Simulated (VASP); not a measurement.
Runs of VASP 6.6.1 on ZrO2. The structure is orthorhombic, space group Pca2_1 (No. 29). The conventional cell has a = 5.260 Å, b = 5.068 Å, c = 5.077 Å, α = 90.00°, β = 90.00°, γ = 90.00°. Around Zr (site symmetry 1) lie 7 O at 2.05 to 2.26 Å. O (site symmetry 1) is surrounded by 4 Zr at 2.11 to 2.26 Å. O (site symmetry 1) has 3 Zr at 2.05 to 2.15 Å as nearest neighbours. Measurements of this composition are mostly on another form, of space group No. 14.

```tsv
level	potentials or basis	gap on the mesh (eV)	pressure (GPa)	largest force (eV/Å)
revPBE	VASP PAW PBE potentials, release 64 (Zr_sv, O)	3.90	(a)	0.24
LDA	VASP PAW LDA potentials, release 64 (Zr_sv, O)	3.76	-5.6	0.20
RPBE	VASP PAW PBE potentials, release 64 (Zr_sv, O)	3.91	11.0	0.25
BLYP	VASP PAW PBE potentials, release 64 (Zr_sv, O)	3.91	13.7	0.26
PBEsol	VASP PAW PBE potentials, release 64 (Zr_sv, O)	(b)	-0.5	0.21
```

Alike in all rows: task band structure; no spin polarisation; cell as given; k mesh 4 × 4 × 4; cutoff (eV) 520; smearing fermi-dirac 0.05 eV.

Fill in the values left out.

(a) 9.8; (b) 3.81.

Caveats: the PAW data sets were made with another functional, which shifts forces and pressure a little (some runs).

A k mesh can miss the band edges, and the runs leave out spin-orbit coupling on Zr.

Runs at the PBE level aren't shown here.

Wall times with 12 atoms in the input: BLYP band structure, 15 min; RPBE band structure, 15 min; PBEsol band structure, 16 min; LDA band structure, 17 min; revPBE band structure, 18 min. They ran on one MPI rank of Intel Xeon Platinum 8488C (Sapphire Rapids). Launch command: `mpirun -np 1 vasp_std > vasp.out`. Each time covers all that its run computed. The hosts were shared with other jobs.
